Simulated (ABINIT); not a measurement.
BaH2:

```
CELL_PARAMETERS angstrom
4.46203 0.00000 0.00000
-2.23101 3.86423 0.00000
0.00000 0.00000 6.05529
ATOMIC_POSITIONS crystal
Ba 0.33333 0.66667 0.25000
Ba 0.66667 0.33333 0.75000
H 0.00000 0.00000 0.00000
H 0.00000 0.00000 0.50000
H 0.66667 0.33333 0.25000
H 0.33333 0.66667 0.75000
```

The cell comes from a database or a generator and needn't be the stable form of this composition.

Program: ABINIT 10.8.3 (patched build). Alike in all runs: no spin polarisation; cell as given; smearing fermi-dirac 0.05 eV.

Order these runs on this cell by their pressure, lowest first.
A. level LDA; potentials or basis JTH PAW LDA v2.0; k mesh 6 × 6 × 4; cutoff (eV) 816; fine-grid cutoff 1414.99 eV
B. level PBE; potentials or basis JTH PAW PBE v2.0; k mesh 7 × 7 × 5; cutoff (eV) 680; fine-grid cutoff 1278.94 eV
C. level HCTH407; potentials or basis JTH PAW PBE v2.0; k mesh 7 × 7 × 5; cutoff (eV) 680; fine-grid cutoff 1278.94 eV

A (-3.0 GPa), B (-0.1 GPa), C (2.4 GPa).

Caveats: this set's barium file shifts pressures by 1.5 GPa and gaps by 0.1 eV against other sets; the PAW data sets were made with another functional, which shifts forces and pressure a little (some runs).

Wall times with 6 atoms in the input: LDA single point, 58 s; HCTH407 band structure, 2.6 min; PBE band structure, 2.8 min. They ran on one thread of Arm Neoverse V1. Launch command: `abinit run.abi > log 2>&1`. The times give a sense of scale, and aren't a controlled comparison. The hosts were shared, so the times are rough.
